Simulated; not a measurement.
A run of the program is set up as follows.

The input input.yaml:

```yaml
crystal:
  lattice:
    - [2.98806613, 0.0, 0.0]
    - [0.0, 2.98806613, 0.0]
    - [0.0, 0.0, 2.98806613]
  atoms:
    - { symbol: Ni, position: [0.0, 0.0, 0.0], spin: 1.0 }
    - { symbol: Ti, position: [0.5, 0.5, 0.5], spin: 1.0 }
kpoints:
  mp_grid: { grid: [9, 9, 9] }
scf:
  occupations: { method: gaussian, width: 0.05 }
hamiltonian:
  xc: pbe
  pseudopotentials: { kind: all_electron, lapw: { basis_error: 0.001 } }
magnetization:
  spin_polarized: true
output:
  forces: true
  stress: true
  eigenvalues: true
```

Potentials or basis: all-electron LAPW, scalar-relativistic.

Launch:

```bash
$ dft run input.yaml --threads 2 --pin off --max-ram 6144MiB --backend cpu --events-out ev --progress --plain --runs-dir out
```

Question: Estimate the net moment.

Answer: 0.26 μB per cell.

Question: Estimate the pressure.

Answer: 3.7 GPa.

Question: Predict the site moments.

Answer: Ni +0.11; Ti +0.12 μB.

Run time: the PBE single point behind this (2 atoms in its input) took 5.4 s on 2 threads of AMD EPYC 9R45 (Zen 5), with a peak memory of 0.48 GiB. The host was shared, so the time is rough. The program was a development build.
